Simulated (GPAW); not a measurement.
Set up this calculation in GPAW 26.7.0, as an ASE script.

```yaml
Task: equation of state
Functional: LDA
Potentials_or_basis: the program's PAW data sets (release 1.2.1) made for this functional
Cutoff: 600 eV
Basis: pw
k_mesh: 6 × 6 × 4
Occupations: fermi-dirac, width 0.05 eV
Spin: no spin polarisation
Maxiter: 150
Eos_scales: "[0.94, 0.96, 0.98, 1.0, 1.02, 1.04, 1.06]"
```

The system is AlAs.

```
CELL_PARAMETERS angstrom
4.00239 0.00000 0.00000
-2.00120 3.46617 0.00000
0.00000 0.00000 6.57780
ATOMIC_POSITIONS crystal
As 0.66667 0.33333 0.87532
As 0.33333 0.66667 0.37532
Al 0.66667 0.33333 0.50068
Al 0.33333 0.66667 0.00068
```

Measurements of this composition are mostly on another form, of space group No. 216.

One way to write it, as run:

run.py

```python
from ase import Atoms
from ase.eos import EquationOfState
from ase.io import Trajectory
from ase.units import GPa
from gpaw import GPAW, PW

atoms = Atoms(['As', 'As', 'Al', 'Al'],
              cell=[[4.002394052, 0.0, 0.0],
                    [-2.001197026, 3.466174925, 0.0],
                    [0.0, 0.0, 6.577805]],
              scaled_positions=[[0.6666666667, 0.3333333333, 0.875317],
                                [0.3333333333, 0.6666666667, 0.375317],
                                [0.6666666667, 0.3333333333, 0.500683],
                                [0.3333333333, 0.6666666667, 0.000683]],
              pbc=True)

traj = Trajectory('eos.traj', 'w')
volumes, energies = [], []
for x in [0.94, 0.96, 0.98, 1.0, 1.02, 1.04, 1.06]:
    a = atoms.copy()
    a.set_cell(atoms.cell * x**(1 / 3), scale_atoms=True)
    calc = GPAW(mode=PW(600),
                xc='LDA',
                kpts={'size': (6, 6, 4), 'gamma': True},
                occupations={'name': 'fermi-dirac', 'width': 0.05},
                nbands=18,
                convergence={'density': 1e-05, 'energy': 1e-05},
                maxiter=150,
                txt=f'eos-{x:.2f}.txt')
    a.calc = calc
    energies.append(a.get_potential_energy(force_consistent=True))
    volumes.append(a.get_volume())
    p = -a.get_stress()[:3].mean() / GPa
    calc.write(f'eos-{x:.2f}.gpw')
    traj.write(a)
    print(f'{x:.2f} {volumes[-1]:10.4f} A^3 {energies[-1]:14.6f} eV {p:9.3f} GPa', flush=True)

v0, e0, B = EquationOfState(volumes, energies, eos='birchmurnaghan').fit()
print(f'V0 = {v0:.4f} A^3, E0 = {e0:.6f} eV, B0 = {B / GPa:.2f} GPa')
```

Potentials or basis: the program's PAW data sets (release 1.2.1) made for this functional, pw.

Run with:

```bash
$ OMP_NUM_THREADS=1 python run.py
```

Results of the run:

* Equilibrium volume: 22.38 Å³/atom
* Bulk modulus at fixed shape and positions: 76 GPa
* Pressure derivative of the bulk modulus: 4.3

Caveat: the cell was scaled at fixed shape and fractional positions, which overstates the stiffness of a crystal with free parameters, most of all of layers and chains.

Wall time 2.6 min on 1 thread of Arm Neoverse V1, on a shared host, peak memory 0.33 GiB.
